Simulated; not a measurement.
CaSe: one input, then a changed one

The cell is COD entry 1010880, as deposited and not checked against the literature; nothing was relaxed. It is an old determination, and later ones may differ.

First run: DFT, r2SCAN, all-electron LAPW, scalar-relativistic.

Command: `dft run input.yaml --threads 1 --pin off --max-ram 2048MiB --backend cpu --events-out ev --progress --plain --runs-dir out` The run took 8.9 s on 1 thread of Intel(R) Xeon(R) 6975P-C (Granite Rapids), on a shared host, peak memory 0.4 GiB.

```yaml
crystal:
  lattice:
    - [0.0, 2.956, 2.956]
    - [2.956, 0.0, 2.956]
    - [2.956, 2.956, 0.0]
  atoms:
    - { symbol: Ca, position: [0.0, 0.0, 0.0] }
    - { symbol: Se, position: [0.5, 0.5, 0.5] }
kpoints:
  mp_grid: { grid: [7, 7, 7] }
  band_path:
    path:
      - [0.0, 0.0, 0.0]
      - [0.5, 0.0, 0.5]
      - [0.625, 0.25, 0.625]
      - [0.375, 0.375, 0.75]
      - [0.0, 0.0, 0.0]
      - [0.5, 0.5, 0.5]
      - [0.5, 0.25, 0.75]
      - [0.5, 0.0, 0.5]
    npoints: 5
scf:
  occupations: { method: fermi_dirac, width: 0.02 }
hamiltonian:
  xc: r2scan
  pseudopotentials: { kind: all_electron, lapw: { basis_error: 0.00025 } }
output:
  forces: true
  stress: true
  eigenvalues: true
```

Result: converged; pressure 0.60 GPa; gap on the k mesh 2.55 eV (the mesh can miss the band edges); 9 SCF iterations.

The input is then changed:

```diff
@@ -21,5 +21,6 @@
     npoints: 5
 scf:
-  occupations: { method: fermi_dirac, width: 0.02 }
+  occupations: { method: tetrahedron_uncorrected }
+  algorithm: direct_min
 hamiltonian:
   xc: r2scan
```

Q: What does the second run give?

A: It was refused before any iteration. The program says:
```
Error: inconsistent input (scf.algorithm, scf.occupations.method): direct minimisation with tetrahedron occupations — the free energy that is minimised is that of smeared or fixed occupations, and a tetrahedron fill has neither; use a smearing scheme or fixed occupations, or the default algorithm without scf.convergence.dm_fallback
```
